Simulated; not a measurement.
**TiPt: how the settings move a relaxation**

Aim: see which settings change the result for TiPt, by how much, and at what cost.

Program: an electronic-structure code. Level of theory: reference: DFT, PBE, all-electron LAPW, scalar-relativistic. These are calculated values, not measurements.

### 1 The structure to begin with

It takes space group Pm-3m (No. 221, cubic). Conventional cell: a = 3.147 Å, b = 3.147 Å, c = 3.147 Å, α = 90.00°, β = 90.00°, γ = 90.00°. Ti (site symmetry m-3m) is surrounded by 8 Pt at 2.73 Å. Pt (site symmetry m-3m) is surrounded by 8 Ti at 2.73 Å.

Structure file:

```cif
data_structure
_symmetry_space_group_name_H-M 'Pm-3m'
_symmetry_Int_Tables_number 221
_cell_length_a 3.1472
_cell_length_b 3.1472
_cell_length_c 3.1472
_cell_angle_alpha 90.000
_cell_angle_beta 90.000
_cell_angle_gamma 90.000
_cell_volume 31.17
loop_
_atom_site_label
_atom_site_type_symbol
_atom_site_symmetry_multiplicity
_atom_site_Wyckoff_symbol
_atom_site_fract_x
_atom_site_fract_y
_atom_site_fract_z
_atom_site_occupancy
Ti1 Ti 1 b 0.50000 0.50000 0.50000 1
Pt1 Pt 1 a 0.00000 0.00000 0.00000 1
```

### 2 Baseline

input.yaml reads:

```yaml
crystal:
  lattice:
    - [3.1471886123, 0.0, 0.0]
    - [0.0, 3.1471886123, 0.0]
    - [0.0, 0.0, 3.1471886123]
  atoms:
    - { symbol: Ti, position: [0.5, 0.5, 0.5] }
    - { symbol: Pt, position: [0.0, 0.0, 0.0] }
kpoints:
  mp_grid: { grid: [10, 10, 10] }
scf:
  occupations: { method: fermi_dirac, width: 0.05 }
hamiltonian:
  xc: pbe
  pseudopotentials: { kind: all_electron, lapw: { basis_error: 0.001 } }
output:
  forces: true
  stress: true
relax:
  f_tol: 0.005
  max_steps: 80
  cell: {}
```

Run with:

```sh
$ dft run input.yaml --threads 1 --pin off --max-ram 2048MiB --backend cpu --events-out ev --progress --plain --runs-dir out
```

### 3 Changing settings: lower_state_search off

input.yaml: that of step 2 with these lines changed.

```diff
@@ -12,2 +12,3 @@
   occupations: { method: fermi_dirac, width: 0.05 }
+  lower_state_search: "off"
 hamiltonian:
```

### 4 Variant: occupations.method cold, occupations.width 0.005, hubbard.sites [{species: Pt, l: d, u_eff: 3.0}], hubbard.double_counting fll

input.yaml: that of step 2 with these lines changed.

```diff
@@ -11,3 +11,3 @@
 scf:
-  occupations: { method: fermi_dirac, width: 0.05 }
+  occupations: { method: cold, width: 0.005 }
 hamiltonian:
@@ -15,2 +15,3 @@
   pseudopotentials: { kind: all_electron, lapw: { basis_error: 0.001 } }
+  hubbard: { sites: [{ species: Pt, l: d, u_eff: 3.0 }], double_counting: fll }
 output:
```

What does the calculation give? Wanted: for each run, ending; energy change; pressure; gap; force.

As calculated:

| run | ending | energy change | pressure (GPa) | gap (eV) | force (eV/Å) | cycles | time |
| --- | --- | --- | --- | --- | --- | --- | --- |
| reference | converged | 0 | 0.0 | 0.00 | 0.00 | 35 | 34 s |
| 1: lower_state_search off | converged | 0.0 meV/atom | 0.0 | 0.00 | 0.00 | 35 | 34 s |
| 2: occupations.method cold, occupations.width 0.005, hubbard.sites [{species: Pt, l: d, u_eff: 3.0}], hubbard.double_counting fll | converged | +662.3 meV/atom (σ→0) (U changed: no physical gain or loss) | 0.0 | 0.00 | 0.00 | 35 | 44 s |

«lower_state_search off» leaves the energy as it was. A changed U is a change of model: its shifts are not errors of convergence.

Time and hardware: 3 timed runs behind this (inputs of 2 atoms) took 34 to 44 s of wall time each, on one thread of Intel Xeon 6975P-C (Granite Rapids). The hosts were shared with other jobs. The program was a development build.
